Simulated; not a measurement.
BAs (P6_3mc) from a database of computed structures (r2SCAN geometry), in the program:

```
B As
1.0
     3.36546    0.00000    0.00000
    -1.68273    2.91457    0.00000
     0.00000    0.00000    5.57519
B As
2 2
Cartesian
  0.0000 1.9430 2.0883
  1.6827 0.9715 4.8759
  0.0000 1.9430 0.0024
  1.6827 0.9715 2.7900
```

G0W0@r2SCAN with 205 empty bands, a screening cutoff of 140 eV and a 6×6×2 mesh (PAW, contour deformation) gives 1.848 eV over the mesh points, from an r2SCAN gap of 1.326 eV; it sums over 223 bands with 209 plane waves in the screening and a wave cutoff of 500 eV. The G0W0 figures hold for the stated bands, cutoff and mesh and aren't extrapolated. No spin polarisation and no zero-point or thermal motion.

(1) Estimate the gap with empty bands 88, screening cutoff 80 eV.

(2) Estimate the gap with frequency model Godby-Needs pole.

(3) Estimate the gap with starting point HSE06.

## Answers

(1) 1.709 eV (-0.139 eV), from a Kohn-Sham gap of 1.326 eV.

(2) 1.808 eV (-0.040 eV), from a Kohn-Sham gap of 1.326 eV.

(3) 1.988 eV (+0.140 eV), from a Kohn-Sham gap of 1.786 eV.

Spin-orbit coupling is left out.

Cost: 4 timed runs behind this (inputs of 4 atoms) took 36 s to 3.4 min of wall time each, on 2 threads of Arm Neoverse V1. Launch command: `dft run input.yaml --threads 2 --pin off --max-ram 3686MiB --backend cpu --events-out ev --progress --plain --runs-dir out`. The hosts were shared with other jobs. The program was a development build.
